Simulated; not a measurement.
# Does this entry for GeS2 lie near equilibrium?

The cell is an entry of the Crystallography Open Database (COD), taken as it stands.

```cif
data_GeS2
_symmetry_space_group_name_H-M 'Fdd2'
_symmetry_Int_Tables_number 43
_cell_length_a 11.6600
_cell_length_b 22.3400
_cell_length_c 6.8600
_cell_angle_alpha 90.000
_cell_angle_beta 90.000
_cell_angle_gamma 90.000
loop_
_atom_site_label
_atom_site_type_symbol
_atom_site_symmetry_multiplicity
_atom_site_Wyckoff_symbol
_atom_site_fract_x
_atom_site_fract_y
_atom_site_fract_z
Ge1 Ge 8 a 0.0000 0.0000 0.0000
Ge3 Ge 16 b 0.6250 0.8610 0.5000
S7 S 16 b 0.5220 0.4200 0.8170
S11 S 16 b 0.6520 0.5140 0.1830
S15 S 16 b 0.5620 0.3750 0.2780
```

One atom of each set is listed; the run and its k-mesh use a cell of 18 atoms with edges of 11.68, 6.76, 12.60 Å.

Method: Kohn–Sham DFT, PBE, plane waves and PAW, scalar-relativistic, 420 eV cutoff, Γ-centred 6×6×6 k-points, Fermi–Dirac smearing 0.02 eV.

(1) Do the atoms and the cell lie near the calculated equilibrium?

## Answers

(1) No. The largest force is 3.2 eV/Å, on atom 15 (S: 2 Ge at 2.07–2.21 Å, angle 107°), and the pressure is 7.9 GPa, with principal stresses up to 13 GPa in size. Such values can come from imprecise or misplaced coordinates, missing atoms or a wrong setting of the space group; the run alone doesn't tell which, and gradients calculated on this entry can't be taken for those of the compound at ambient conditions.

Time and hardware: the run behind this (18 atoms in its input) took 58 s of wall time on 4 threads of Intel Xeon Platinum 8488C (Sapphire Rapids), with a peak memory of 2.2 GiB. The command was `dft run input.yaml --threads 4 --pin off --max-ram 8192MiB --backend cpu --events-out ev --progress --plain --runs-dir out`. The host was shared with other jobs. The program was a development build.
